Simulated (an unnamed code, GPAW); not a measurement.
B2W: 3 runs at one level of theory

```
W B
1.0
     3.02000    0.00000    0.00000
    -1.51000    2.61540    0.00000
     0.00000    0.00000    3.05000
W B
1 2
Direct
  0.00000 0.00000 0.00000
  0.66667 0.33333 0.50000
  0.33333 0.66667 0.50000
```

Alike in all runs: task band structure; functional PBEsol; k mesh 10 × 10 × 9; occupations fermi-dirac, width 0.05 eV; no spin polarisation; no spin-orbit coupling. Pressure is positive in compression and, in plane waves, holds the error of the finite cutoff, which the unnamed code's Pulay term estimates and takes out.

```
                           program and potentials  plane-wave cutoff (eV)                                      notes  band gap (eV)  pressure (GPa)
       unnamed, PAW datasets made for the crystal                     400     4 valence electrons an atom on average         no gap           29.57
GPAW, PAW data sets generated for this functional                     800  6.67 valence electrons an atom on average         no gap           29.36
  unnamed, all-electron LAPW, scalar-relativistic                       -                                          -         no gap           29.58
```

None finds a gap. The pressure spans 29.36 (GPAW, PAW data sets generated for this functional) to 29.58 GPa (unnamed code, all-electron LAPW, scalar-relativistic), with all-electron results at 29.58. The cell lies far from this level's equilibrium.

Differences between rows come from potentials, basis sets and numerical settings, since the functional is the same but for its coding. Runs on potential files found faulty are left out.

Wall-clock times with 3 atoms in the input: PBEsol band structure in the unnamed code (2 runs), 13 to 18 s each on 2 threads. They ran on various AMD EPYC and Arm Neoverse processors. The hosts were shared, and the unnamed code was a development build.
